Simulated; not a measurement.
# What a change of settings does to a run on LiPd

The cell is COD entry 1540314, as deposited and not checked against the literature; nothing was relaxed. The listed cell was then made from it by scaling, straining or moving an atom.

First run: DFT, PBE, all-electron LAPW, scalar-relativistic.

Command: `dft run input.yaml --threads 1 --pin off --max-ram 2048MiB --backend cpu --events-out ev --progress --plain --runs-dir out` The run took 64 s on 1 thread of Arm Neoverse N1 (shared host), peak memory 0.45 GiB.

```yaml
crystal:
  lattice:
    - [2.7484279847, 0.0, 0.0]
    - [-1.3742139924, 2.3802084553, 0.0]
    - [0.0, 0.0, 4.1211535234]
  atoms:
    - { symbol: Li, position: [0.6666666667, 0.3333333333, 0.0] }
    - { symbol: Pd, position: [0.0, 0.0, 0.5] }
kpoints:
  mp_grid: { grid: [14, 14, 8] }
scf:
  occupations: { method: fermi_dirac, width: 0.05 }
hamiltonian:
  xc: pbe
  pseudopotentials: { kind: all_electron, lapw: { basis_error: 0.00025 } }
output:
  forces: true
  stress: true
  eigenvalues: true
```

Result: converged; pressure 4.29 GPa; 8 SCF iterations.

Spin polarisation is left out, and whether a magnetic state lies lower isn't shown here.

The input is then changed:

```diff
@@ -8,7 +8,7 @@
     - { symbol: Pd, position: [0.0, 0.0, 0.5] }
 kpoints:
-  mp_grid: { grid: [14, 14, 8] }
+  mp_grid: { grid: [11, 11, 6] }
 scf:
-  occupations: { method: fermi_dirac, width: 0.05 }
+  occupations: { method: methfessel_paxton, width: 0.005 }
 hamiltonian:
   xc: pbe
```

(1) What does the second run give?

Answers

(1) It converged; energy at zero smearing +2.0 meV/atom from the first run; pressure 4.15 GPa; 10 SCF iterations.
